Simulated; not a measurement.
# SiO2: stress in a strained cell

SiO2 is deformed so: equal xy, yz and zx engineering shear strains of -2 %. What stress and forces result, by LAPW, PAW and all-electron datasets made for the crystal?

Computed with an electronic-structure code (DFT PBEsol, scalar-relativistic, unless a step's input says otherwise).

**1. Starting point**

It takes space group P4_2/mnm (No. 136, tetragonal). The conventional cell has a = 4.180 Å, b = 4.180 Å, c = 2.668 Å, α = 90.00°, β = 90.00°, γ = 90.00°. Around Si (site symmetry mmm) lie 6 O at 1.76 to 1.81 Å. O (site symmetry m2m) has 3 Si at 1.76 to 1.81 Å as nearest neighbours.

Structure file:

```
CELL_PARAMETERS angstrom
4.18010 0.00000 0.00000
0.00000 4.18010 0.00000
0.00000 0.00000 2.66780
ATOMIC_POSITIONS crystal
Si 0.00000 0.00000 0.00000
Si 0.50000 0.50000 0.50000
O 0.30670 0.30670 0.00000
O 0.19330 0.80670 0.50000
O 0.69330 0.69330 0.00000
O 0.80670 0.19330 0.50000
```

Atoms are numbered in the order of the input: Si1, Si2, O3, O4, O5, O6.

**2. The deformed structure**

Space group P4_2/mnm before, C2/m after.

**3. LAPW, all electrons**

input.yaml

```yaml
crystal:
  lattice:
    - [4.1801, -0.041801, -0.041801]
    - [-0.041801, 4.1801, -0.041801]
    - [-0.026678, -0.026678, 2.6678]
  atoms:
    - { symbol: Si, position: [0.0, 0.0, 0.0] }
    - { symbol: Si, position: [0.5, 0.5, 0.5] }
    - { symbol: O, position: [0.3067, 0.3067, 0.0] }
    - { symbol: O, position: [0.1933, 0.8067, 0.5] }
    - { symbol: O, position: [0.6933, 0.6933, 0.0] }
    - { symbol: O, position: [0.8067, 0.1933, 0.5] }
kpoints:
  mp_grid: { grid: [6, 6, 9] }
  band_path:
    path:
      - [0.0, 0.0, 0.0]
      - [0.0, 0.0, 0.5]
      - [-0.4941270593, 0.4941270593, 0.5]
      - [-0.5058729407, -0.4941270593, 0.5]
      - [-0.5, -0.5, 0.5]
      - [0.0, 0.0, 0.0]
      - [-0.5, 0.5, 0.0]
      - [-0.5, 0.0, 0.5]
      - [0.0, 0.0, 0.0]
    npoints: 5
scf:
  occupations: { method: fermi_dirac, width: 0.03 }
hamiltonian:
  xc: pbesol
  pseudopotentials: { kind: all_electron, lapw: { basis_error: 0.001 } }
output:
  forces: true
  stress: true
  eigenvalues: true
```

The run is started by

```sh
$ dft run input.yaml --threads 2 --pin off --max-ram 8192MiB --backend cpu --events-out ev --progress --plain --runs-dir out
```

Standard output:

```text
LAPW: plane waves up to 11.209 Å⁻¹, error target 1.0e-3 eV per atom; small_component_spin mean_spin; O in spheres of 0.838 Å, 8 of its electrons in bands, Dirac shells []; Si in spheres of 0.886 Å, 12 of its electrons in bands, Dirac shells []
Engine: dft
Pseudopotentials: kind: all_electron
Pseudopotential: Si, LAPW, valence charge 12, Koelling and Harmon's equation, gaussian nucleus
Pseudopotential: O, LAPW, valence charge 8, Koelling and Harmon's equation, gaussian nucleus
Functional definition: PBEsol
  exchange = pbesol_x
  correlation = pbesol_c
Crystal: 6 atoms, lattice volume = 46.601 Å³
Basis set: ecut = 478.6509277162623 eV, 1119 PW (Γ), exchange–correlation at level 2
Bands: 34, of which v1, the nominal top of the filled ones, is band 28 counted from 1 (27 counted from 0)
Symmetry: 4 space group operations
Space group: C2/m (ITA 12), of the structure as read, at distance tolerance 3.6e-5 Å
k-points: 97 of 324
Non-local potential: Si, projectors of the file, none
Non-local potential: O, projectors of the file, none
Initial density: superposition of atomic densities (chi_scale 0.1, normalization cell, long waves kept (reshape's long-wave potential 0.00 eV rms))
Initial wavefunctions: plane waves of lowest kinetic energy (no species holds an atomic orbital)
Functional: x = pbesol(κ = 0.804, μ = 0.12345679012345678), c = pbesol(β = 0.046)
iter 1 solved again at ethr=1.47e-2 eV; its pass at ethr=1.00e-1 eV (dr2=8.22e0 eV) is discarded
SCF iter   1: F=—  HF=-23933.929350 eV  |F-HF|=—  |Δ(HF+E_count)|=         —  Δρ=1.48e-1  dr2=8.22e0  ethr=1.47e-2  ⟨swp⟩=2.0  Hψ=22895  notcnv=0
preconditioner: auto → none  [insulator: Δε(μ)=7.257 eV  Ē_g=19.921 eV  σ=0.030 eV  W_gap=1.00  n_scr=14 (ndim 8)  ℏωp=30.8 eV  f_vac=0.000  D(μ)=0.00/eV (n_scr^D=0)  ε∞_Penn≈3.4]
iter 2 solved again at ethr=3.29e-4 eV; its pass at ethr=1.47e-2 eV (dr2=1.84e-1 eV) is discarded
SCF iter   2: F=—  HF=-23929.857152 eV  |F-HF|=—  |Δ(HF+E_count)|=    4.07e0  Δρ=3.15e-2  dr2=1.85e-1  ethr=3.29e-4  ⟨swp⟩=2.5  Hψ=17944  notcnv=0  defer=1
SCF iter   3: F=—  HF=-23929.514920 eV  |F-HF|=—  |Δ(HF+E_count)|=         —  Δρ=1.88e-2  dr2=9.43e-2  ethr=3.29e-4  ⟨swp⟩=3.0  Hψ=11565  notcnv=0
the basis was enlarged: its passes take 307.8 KiB over the memory plan, 2 of 2 planned eigensolver slots
SCF iter   4: F=—  HF=-23929.512148 eV  |F-HF|=—  |Δ(HF+E_count)|=   2.77e-3  Δρ=2.41e-3  dr2=2.34e-3  ethr=1.68e-4  ⟨swp⟩=2.0  Hψ=9991  notcnv=0
SCF iter   5: F=—  HF=-23929.511248 eV  |F-HF|=—  |Δ(HF+E_count)|=   9.00e-4  Δρ=4.59e-4  dr2=7.68e-5  ethr=4.18e-6  ⟨swp⟩=3.0  Hψ=9901  notcnv=0
SCF iter   6: F=—  HF=-23929.511212 eV  |F-HF|=—  |Δ(HF+E_count)|=   3.62e-5  Δρ=1.74e-4  dr2=6.25e-6  ethr=1.37e-7  ⟨swp⟩=2.6  Hψ=9500  notcnv=0
SCF iter   7: F=—  HF=-23929.511217 eV  |F-HF|=—  |Δ(HF+E_count)|=   5.14e-6  Δρ=3.70e-5  dr2=5.55e-7  ethr=1.12e-8  ⟨swp⟩=3.0  Hψ=10089  notcnv=0
SCF iter   8: F=-23929.511218 eV  HF=-23929.511218 eV  |F-HF|=1.22e-9  |Δ(HF+E_count)|=   2.13e-7  Δρ=1.15e-5  dr2=5.15e-8  ethr=9.92e-10  ⟨swp⟩=3.0  Hψ=10486  notcnv=0
SCF 1 converged in 8 iterations: F = -23929.511218 eV  dr2 = 5.15e-8
NSCF: frozen V_eff on 41 k-points
SCF converged after 8 iterations
Free energy (F): -23929.511218 eV
Harris-Foulkes:  -23929.511218 eV  (|F-HF|=1.22e-9)
Internal energy: -23929.511218 eV  (E = F + TS)
E sigma→0 (E₀):  -23929.511218 eV
Fermi energy:    14.388075 eV
--- Per-component energies (eV) ---
  E_band       = -5262.787658
  E_kinetic    = 23955.233932
  E_xc         = -2022.944116
  E_electrostatic = -45861.801033  (all electrons and nuclei)
  E_smearing   = -0.000000  (= −TS)
  E_closure    = 0.000000  (closes the sum)
  E_atoms      = -23880.500076  (free atoms, spherical and without spin; not in F)
  Σ components = -23929.511218   (vs F -23929.511218, Δ=0.00e0)
  Basis errors (estimates in eV, not in F): energy 5.1e-4 per atom: plane waves 4.6e-4 (2.8e-4 summed), levels above the bands 1.2e-135, relativity 4.9e-8, radial functions 4.8e-5, core shells 1.4e-11; eigenvalues (radial functions only) 1.5e-6; not estimated: angular momenta, meshes, grids; target (lapw.basis_error) 1.0e-3; muffin-tin radii O 0.838 Å, Si 0.886 Å
--- Forces (eV/Å), atoms counted from 1 ---
  atom   1  Si     0.00000000     0.00000000    -0.00000000
  atom   2  Si     0.00000000     0.00000000     0.00000000
  atom   3  O     -0.19516864    -0.19516864    -0.14940709
  atom   4  O      0.09011464    -0.09011464     0.00000000
  atom   5  O      0.19516864     0.19516864     0.14940709
  atom   6  O     -0.09011464     0.09011464    -0.00000000
  max |Σ_I F_I| component: 8.67e-18 eV/Å
--- Stress (GPa, compression-positive) ---
        4.154309       6.451872       5.214038
        6.451872       4.154309       5.214038
        5.214038       5.214038       4.681567
  P = ⅓ Tr σ = 4.3301 GPa (43.301 kbar)
--- Band table (eV; the first three rows and the last of 97) ---
  k-point 0: bands = ["-491.6303", "-491.6303", "-491.4880", "-491.4880", "-122.1398", "-122.0334", "-78.4571", "-78.4563", "-78.4324", "-78.3509", "-78.3438", "-78.3324", "-10.9508", "-7.3886", "-7.1028", "-7.0437", "0.7283", "5.0851", "5.1890", "5.2736", "6.1822", "6.4563", "8.2809", "8.6169", "9.0627", "10.6889", "10.7894", "11.6118", "17.1639", "18.1529", "19.8908", "20.0132", "22.5386", "23.3079"]
  k-point 1: bands = ["-491.6303", "-491.6303", "-491.4880", "-491.4880", "-122.1397", "-122.0334", "-78.4576", "-78.4562", "-78.4327", "-78.3511", "-78.3442", "-78.3323", "-10.7851", "-7.3046", "-7.0211", "-7.0174", "0.7881", "5.2283", "5.3064", "5.4564", "5.7268", "6.2243", "7.7226", "8.0515", "8.4802", "10.5590", "10.6744", "11.4618", "17.7740", "19.0445", "20.5973", "20.7257", "21.9431", "23.9822"]
  k-point 2: bands = ["-491.6303", "-491.6303", "-491.4880", "-491.4880", "-122.1395", "-122.0332", "-78.4590", "-78.4561", "-78.4333", "-78.3522", "-78.3452", "-78.3321", "-10.3047", "-7.0865", "-7.0176", "-6.7893", "0.9213", "4.8591", "5.3812", "5.6401", "5.7190", "5.9911", "6.5131", "6.8212", "7.4264", "10.1499", "10.3093", "10.9871", "18.8747", "20.9348", "21.4696", "22.3056", "22.3668", "24.9367"]
  k-point 96: bands = ["-491.6303", "-491.6303", "-491.4880", "-491.4880", "-122.1391", "-122.0328", "-78.4618", "-78.4558", "-78.4341", "-78.3549", "-78.3462", "-78.3317", "-8.1139", "-7.7442", "-6.8030", "-6.5661", "0.8477", "0.9012", "3.3808", "3.5134", "6.9755", "7.0050", "7.0764", "7.1676", "9.7471", "9.8692", "9.8852", "10.2179", "18.7175", "18.9399", "22.2658", "22.5992", "23.1499", "23.3653"]
```

Wall time 51 s (2 threads of Arm Neoverse V2, shared host); peak memory 0.84 GiB.

This run gives: pressure 4.33 GPa; gap 5.55 eV, direct at Γ; largest force 0.314 eV/Å.

**4. PAW on the default files**

input.yaml

```yaml
crystal:
  lattice:
    - [4.1801, -0.041801, -0.041801]
    - [-0.041801, 4.1801, -0.041801]
    - [-0.026678, -0.026678, 2.6678]
  atoms:
    - { symbol: Si, position: [0.0, 0.0, 0.0] }
    - { symbol: Si, position: [0.5, 0.5, 0.5] }
    - { symbol: O, position: [0.3067, 0.3067, 0.0] }
    - { symbol: O, position: [0.1933, 0.8067, 0.5] }
    - { symbol: O, position: [0.6933, 0.6933, 0.0] }
    - { symbol: O, position: [0.8067, 0.1933, 0.5] }
kpoints:
  mp_grid: { grid: [6, 6, 9] }
scf:
  occupations: { method: fermi_dirac, width: 0.03 }
hamiltonian:
  xc: pbesol
  pseudopotentials: { kind: paw }
output:
  forces: true
  stress: true
  eigenvalues: true
  efg: { contact_densities: true }
```

The run is started by

```sh
$ dft run input.yaml --threads 2 --pin off --max-ram 8192MiB --backend cpu --events-out ev --progress --plain --runs-dir out
```

Standard output:

```text
[... 1 set-up line as earlier in the session ...]
Pseudopotentials: kind: paw
Pseudopotential: Si, paw, valence charge 4, recommended cutoff 420 eV (normal)
Pseudopotential: O, paw, valence charge 6, recommended cutoff 420 eV (normal)
[... 3 set-up lines as earlier in the session ...]
Crystal: 6 atoms, lattice volume = 46.601 Å³
Basis set: ecut = 420 eV, 909 PW (Γ), exchange–correlation on 60×60×36 points (8 copies of the dense FFT grid, shifted against one another)
Bands: 22, of which v1, the nominal top of the filled ones, is band 16 counted from 1 (15 counted from 0)
[... 2 set-up lines as earlier in the session ...]
k-points: 97 of 324
Non-local potential: Si, projectors of the file, l = 0: 2, l = 1: 2, l = 2: 2
Non-local potential: O, projectors of the file, l = 0: 2, l = 1: 2, l = 2: 1
PAW form: soft (Blöchl's): semilocal exchange-correlation on the pseudo side does not see the compensation charge
PAW frozen core: Si, regenerated for the run's functional, and the local potential with it (the file was generated under x = pbe(κ = 0.804, μ = 0.2195149727645171), c = pbe(β = 0.06672455060314922))
PAW frozen core: O, regenerated for the run's functional, and the local potential with it (the file was generated under x = pbe(κ = 0.804, μ = 0.2195149727645171), c = pbe(β = 0.06672455060314922))
PAW one-centre angular grid: Si, 110 points (default); XC on 64 Gauss nodes
PAW one-centre angular grid: O, 110 points (default); XC on 64 Gauss nodes
Initial density: superposition of atomic densities (neutral atoms: chi_scale 0, normalization atom), corrected by the library's trained network
Initial wavefunctions: pseudopotential atomic-orbital guess
[... 1 set-up line as earlier in the session ...]
SCF iter   1: F=—  HF=-3492.783663 eV  |F-HF|=—  |Δ(HF+E_count)|=         —  Δρ=1.42e-2  dr2=6.45e-2  ethr=1.77e-3  ⟨swp⟩=6.2  Hψ=11866  notcnv=0  defer=4
preconditioner: auto → none  [insulator: Δε(μ)=5.430 eV  Ē_g=18.605 eV  σ=0.030 eV  W_gap=1.00  n_scr=10 (ndim 8)  ℏωp=30.8 eV  f_vac=0.000  D(μ)=0.00/eV (n_scr^D=0)  ε∞_Penn≈3.7]
SCF iter   2: F=—  HF=-3492.764339 eV  |F-HF|=—  |Δ(HF+E_count)|=   1.93e-2  Δρ=4.19e-3  dr2=4.19e-3  ethr=2.01e-4  ⟨swp⟩=2.3  Hψ=4610  notcnv=0  defer=162
SCF iter   3: F=—  HF=-3492.762978 eV  |F-HF|=—  |Δ(HF+E_count)|=   1.36e-3  Δρ=1.18e-3  dr2=2.02e-4  ethr=1.31e-5  ⟨swp⟩=2.0  Hψ=3533  notcnv=0  defer=65
automatic band count: iteration 3 solves 21 bands in place of 22: the levels show a gap, and the empty bands left out lie too high to hold charge; the band table lists the bands solved (type scf.n_extra_bands for more)
SCF iter   4: F=—  HF=-3492.762991 eV  |F-HF|=—  |Δ(HF+E_count)|=   1.23e-5  Δρ=2.86e-4  dr2=2.77e-5  ethr=6.31e-7  ⟨swp⟩=2.8  Hψ=3481  notcnv=0  defer=65
SCF iter   5: F=—  HF=-3492.762918 eV  |F-HF|=—  |Δ(HF+E_count)|=   7.28e-5  Δρ=6.31e-5  dr2=6.48e-7  ethr=8.66e-8  ⟨swp⟩=2.2  Hψ=3054  notcnv=0  defer=65
SCF iter   6: F=-3492.762918 eV  HF=-3492.762918 eV  |F-HF|=2.40e-8  |Δ(HF+E_count)|=   8.25e-8  Δρ=1.26e-5  dr2=5.26e-8  ethr=3.13e-10  ⟨swp⟩=8.3  Hψ=10180  notcnv=0
SCF 1 converged in 6 iterations: F = -3492.762918 eV  dr2 = 5.26e-8
SCF converged after 6 iterations
Free energy (F): -3492.762918 eV
Harris-Foulkes:  -3492.762918 eV  (|F-HF|=2.40e-8)
Internal energy: -3492.762918 eV  (E = F + TS)
E sigma→0 (E₀):  -3492.762918 eV
Fermi energy:    13.262466 eV
--- Per-component energies (eV) ---
  E_band       = 62.920690
  E_kinetic    = 812.942909
  E_local      = -1215.962765  (includes V_loc(G=0)·N_el)
  E_nonlocal   = 238.279361
  E_hartree    = 428.930513
  E_xc         = -407.802046
  E_vxc        = -477.572995  (∫ρ·V_xc dr)
  E_paw        = -1611.270589  (= ΣΔE_a)
  E_vpaw       = -152.641248  (= ΣTr[D̂ρ^β])
  E_aug_tail   = 0.010170  (compensation charges beyond the density's cutoff)
  E_ewald      = -1738.094743
  E_core_change = 0.204273  (= ΣΔE_core)
  E_smearing   = -0.000000  (= −TS)
  E_closure    = 0.000000  (closes the sum)
  Σ components = -3492.762918   (vs F -3492.762918, Δ=0.00e0)
--- Forces (eV/Å), atoms counted from 1 ---
  atom   1  Si     0.00000000     0.00000000     0.00000000
  atom   2  Si     0.00000000     0.00000000     0.00000000
  atom   3  O     -0.20009031    -0.20009031    -0.15196035
  atom   4  O      0.09383700    -0.09383700     0.00000000
  atom   5  O      0.20009031     0.20009031     0.15196035
  atom   6  O     -0.09383700     0.09383700    -0.00000000
  max |Σ_I F_I| component: 1.39e-17 eV/Å
--- Stress (GPa, compression-positive) ---
        4.179841       6.464808       5.222314
        6.464808       4.179841       5.222314
        5.222313       5.222313       4.714419
  P = ⅓ Tr σ = 4.3580 GPa (43.580 kbar)
--- PAW observables at the nuclei: V_zz in 10²¹ V/m², potentials from the cell's mean, atoms counted from 1 ---
  atom   1  Si V_zz =    +1.456988   η = 0.6638   by run symmetry: allowed
            electrostatic potential = -1361.062756 V   contact ρ = 12750.374666 e/Å³
  atom   2  Si V_zz =    -2.811480   η = 0.7880   by run symmetry: allowed
            electrostatic potential = -1360.952624 V   contact ρ = 12750.422109 e/Å³
  atom   3  O  V_zz =   -10.695270   η = 0.1073   by run symmetry: allowed
            electrostatic potential = -625.765155 V   contact ρ = 2140.358270 e/Å³
  atom   4  O  V_zz =   -10.922139   η = 0.1855   by run symmetry: allowed
            electrostatic potential = -625.896925 V   contact ρ = 2140.463969 e/Å³
  atom   5  O  V_zz =   -10.695270   η = 0.1073   by run symmetry: allowed
            electrostatic potential = -625.765155 V   contact ρ = 2140.358270 e/Å³
  atom   6  O  V_zz =   -10.922139   η = 0.1855   by run symmetry: allowed
            electrostatic potential = -625.896925 V   contact ρ = 2140.463969 e/Å³
--- Band table (eV; the first three rows and the last of 97) ---
  k-point 0: bands = ["-12.0724", "-8.5105", "-8.2250", "-8.1661", "-0.3942", "3.9642", "4.0680", "4.1546", "5.0593", "5.3371", "7.1631", "7.4981", "7.9401", "9.5669", "9.6667", "10.4927", "16.0317", "17.0357", "18.7709", "18.8930", "21.4307"]
  k-point 1: bands = ["-11.9067", "-8.4266", "-8.1435", "-8.1396", "-0.3344", "4.1075", "4.1853", "4.3373", "4.6050", "5.1046", "6.6041", "6.9325", "7.3583", "9.4375", "9.5526", "10.3425", "16.6423", "17.9249", "19.4773", "19.6053", "20.8312"]
  k-point 2: bands = ["-11.4263", "-8.2086", "-8.1397", "-7.9116", "-0.2010", "3.7384", "4.2603", "4.5199", "4.5988", "4.8719", "5.3936", "5.7016", "6.3057", "9.0294", "9.1886", "9.8674", "17.7457", "19.8100", "20.3549", "21.1841", "21.2473"]
  k-point 96: bands = ["-9.2351", "-8.8657", "-7.9251", "-7.6883", "-0.2742", "-0.2209", "2.2604", "2.3931", "5.8550", "5.8845", "5.9567", "6.0475", "8.6263", "8.7484", "8.7644", "9.0972", "17.5954", "17.8181", "21.1469", "21.4815", "22.0324"]
```

Wall time 3.4 s (2 threads of Arm Neoverse V2, shared host); peak memory 0.37 GiB.

Read from it: pressure 4.36 GPa; gap on the k mesh 5.54 eV; largest force 0.321 eV/Å; Vzz Si1 1.46 (η = 0.66), Si2 -2.81 (η = 0.79), O3 -10.70 (η = 0.11), O4 -10.92 (η = 0.19) (10²¹ V/m²).

(Part 1 of 2 ends here.)
